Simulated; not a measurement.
## A series in volume scale on HgTe

Results calculated with an electronic-structure code, not measured. Free energy against uniform scaling of the volume at fixed shape and fractions; periodic cell, basis, potentials, k mesh and filling as listed.

The cell before it is scaled or strained (space group P3_221, No. 154):
```
CELL_PARAMETERS angstrom
4.67840 0.00000 0.00000
-2.33920 4.05160 0.00000
0.00000 0.00000 10.44260
ATOMIC_POSITIONS crystal
Hg 0.68832 0.68832 0.00000
Hg 0.31168 0.00000 0.66667
Hg 0.00000 0.31168 0.33333
Te 0.51372 0.51372 0.50000
Te 0.48628 0.00000 0.16667
Te 0.00000 0.48628 0.83333
```

Settings of every row: functional LDA; dispersion none; potentials PAW; wave cutoff 450 eV; density cutoff 1800 eV; k mesh 6x6x2; k shift 0x0x0; occupations fixed; smearing width 0 eV; spin none.

Limits: minimum outside the range; no spin-orbit coupling, which can matter with elements this heavy; the cell comes from a prototype or a list of computed structures and needn't be the stable phase.

| row | volume scale | V (Å³/atom) | energy above lowest point (meV/atom) |
| --- | --- | --- | --- |
| 1 | 0.9406 | 31.03 | 0 |
| 2 | 0.9703 | 32.01 | 10.8 |
| 3 | 1 | 32.99 | ? |
| 4 | 1.0297 | 33.97 | 53.2 |
| 5 | 1.0594 | 34.95 | 82.3 |

Question: what energy above lowest point should row 3 give?

Worked fit of energy above lowest point. Take u = (V_r/V)^(2/3) − 1 with V_r = 32.99 Å³ an atom, which is twice the finite (Eulerian) strain; such expansions in the strain, on which the Birch-Murnaghan equation of state is built, carry the rest volume and the bulk modulus. The shown rows have u = 0.04168, 0.02031, -0.01933, -0.03775. Least squares give energy above lowest point = 28.97 − 1073 × u + 9043 × u² meV/atom; a straight line predicts inner rows, each left out in turn, worse (root mean square 8.2 against 0.27 meV/atom). The rows lie off it by 0.0, -0.1, 0.1, -0.1. The withheld row has u = 0, so the fit gives 28.97 − 1073 × (0) + 9043 × (0)² = 29.0 meV/atom.

The calculation gave 28.9 meV/atom. The fit lies 0.1 meV/atom (0.12 % of the column's range) above it, one unit of the last digit.

Cost: 5 timed runs behind this (inputs of 6 atoms) took 15 to 17 s of wall time each (median 16 s), on one thread of Intel Xeon at 2.3 GHz. The hosts were shared, so the times are rough. The program was a development build.
